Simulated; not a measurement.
Sr2ZrO4: relaxed-ion elastic tensor

Level of theory: DFT PBE, scalar-relativistic, plane waves, PAW. Cutoff 420 eV, 8×8×8 k-points (Γ-centred), fixed occupations. No spin polarisation.

The cell, relaxed at this level:
```xyz
7
Lattice="-2.0750 2.0750 6.4032 2.0750 -2.0750 6.4032 2.0750 2.0750 -6.4032" Properties=species:S:1:pos:R:3 pbc="T T T"
Sr    0.0000    0.0000    4.5156
Sr    0.0000    0.0000    8.2908
Zr    0.0000    0.0000    0.0000
O     0.0000    0.0000    2.1182
O     0.0000    0.0000   10.6882
O     0.0000    2.0750    0.0000
O     2.0750    0.0000    0.0000
```

It was relaxed at this level from a Materials Project cell.

(1) Give the relaxed-ion elastic constants (GPa, Voigt order xx yy zz yz xz xy, on the Cartesian axes of the cell above).

(2) Is the crystal stable against homogeneous strain?

(3) And the moduli of a polycrystal (Hill averages)?

Results:

(1)
```
236.4  45.2  69.9   0.0   0.0   0.0
 45.2 236.4  69.9   0.0   0.0   0.0
 69.9  69.9 218.8   0.0   0.0   0.0
  0.0   0.0   0.0  58.6   0.0   0.0
  0.0   0.0   0.0   0.0  58.6   0.0
  0.0   0.0   0.0   0.0   0.0  52.3
```

(2) Yes: the least eigenvalue of the tensor is 52.3 GPa.

(3) B = 118 GPa, G = 66 GPa, E = 167 GPa, ν = 0.26.

A run of the PBE elastic-constant calculation behind this (7 atoms in its input) took 15 min of wall time on one thread of Arm Neoverse V1, with a peak memory of 0.79 GiB. Launch command: `dft run input.yaml --threads 1 --pin off --max-ram 2560MiB --backend cpu --events-out ev --progress --plain --runs-dir out`. The host was shared, so the time is rough. The program was a development build.
